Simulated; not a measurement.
Crystal: TiP.

```xyz
4
Lattice="4.2339 0.0000 0.0000 -2.1170 3.6667 0.0000 0.0000 0.0000 4.8709" Properties=species:S:1:pos:R:3 pbc="T T T"
Ti    0.0000    2.4444    1.2177
Ti    2.1170    1.2222    3.6532
P     2.1170    1.2222    1.2177
P     0.0000    2.4444    3.6532
```

The cell comes from a database or a generator and needn't be the stable form of this composition.

Base run:

| Item | Value |
| --- | --- |
| Program | unnamed code |
| Functional | PBEsol |
| Potentials or basis | built-in PAW |
| Cutoff | 420 eV (not typed: the program's choice for these potentials) |
| k mesh | 7 × 7 × 6 |
| Occupations | fermi-dirac, width 0.05 eV |
| Spin | no spin polarisation |

Its results: band gap on the k mesh none (metal or under the smearing width); pressure -3.5 GPa.

Q: After a change of settings the same cell gave: band gap on the k mesh none (metal or under the smearing width); pressure -2.7 GPa. Which change was it?
A. hubbard terms from none to Ti d U = 1 eV; hubbard projectors from none to ortho-atomic (the default)
B. k mesh from 7 × 7 × 6 to 4 × 4 × 3
C. functional from PBEsol to LDA; k mesh from 7 × 7 × 6 to 4 × 4 × 3
D. functional from PBEsol to r2SCAN; cutoff from 420 eV (not typed: the program's choice for these potentials) to 500 eV (not typed: the program's choice for these potentials); k mesh from 7 × 7 × 6 to 4 × 4 × 3

A: A.

Caveats: the PAW data sets come from PBE, with cores solved anew for the run's functional, which leaves a small shift of forces and pressure; U without spin polarisation on a metal has little footing (some runs); the U is typed as a test and isn't derived for this compound (some runs).

Run times: 14 timed runs behind this (inputs of 4 atoms) took 6.4 s to 6 min of wall time each (median 15 s), on 2 threads of Intel Xeon at 2.5 GHz (Skylake/Cascade Lake). Of these: PBEsol band structure, 6.4 s; LDA band structure, 9.8 s; r2SCAN band structure, 12 s. Launch command: `dft run input.yaml --threads 2 --pin off --max-ram 5632MiB --backend cpu --events-out ev --progress --plain --runs-dir out`. This isn't a like-for-like benchmark. The hosts were shared with other jobs. The program was a development build.
